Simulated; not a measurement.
## YRh: enthalpy against pressure

YRh, Pm-3m, a = 3.434 Å. The structure is a COD entry; whether it is the stable form wasn't checked. The program: PBE, PAW, 420 eV, Γ-centred 12×12×12 mesh on 2 atoms, Gaussian smearing 0.10 eV; no spin polarisation. Cell and atoms are relaxed at each pressure, and no other structure is tried, so the rows at high pressure may lie past a change of phase. y is the enthalpy over the state at zero pressure; there V0 = 20.246 Å³/atom. The pressures are the targets, met within 0.07 GPa.

```tsv
P (GPa)	y (eV/atom)
-1.0	-0.1269
0.0	0.0000
1.0	0.1258
4.0	0.4967
12.0	?
25.0	2.8896
50.0	5.4373
90.0	9.0987
```

Task: Fit y = c1 P + c2 P² + c3 P³ to the other rows, say what c1 and c2 mean, and predict the missing value.

Result: Least squares on the rows shown. y = 0.12433 P − 0.00037946 P² + 1.3481×10⁻⁶ P³. Since dH/dP = V, c1 is V0: 0.12433 eV/GPa × 160.2 = 19.918 Å³ against 20.246; c2 = −V0/(2B0) gives B0 = 164 GPa, where a Birch–Murnaghan fit to the volumes of the same runs (not shown) gives 109 GPa: a cubic over this range folds the higher terms into c2. At P = 12.0 the fit asked for gives 1.4396 eV/atom. The run gave 1.4455 eV/atom, so the fit is 0.0059 eV/atom too low, 0.064 % of the span of the series, against an rms of 0.0027 eV/atom on the fitted rows. With a term in P⁴ added, a fit to the same known rows predicts 1.4463 eV/atom, so most of the miss is curvature that the known rows already hold.

The mesh isn't the same in all rows (12×12×12, 14×14×14).

Time and hardware: 8 of the runs behind this (inputs of 2 atoms) needed 4.7 to 22 s of wall time each (median 13 s), on 1 to 4 threads of Arm Neoverse V1 (where recorded). Among them: PBE cell relaxation, 4.7 s on 4 threads. Some hosts were shared with other jobs. The program was a development build.
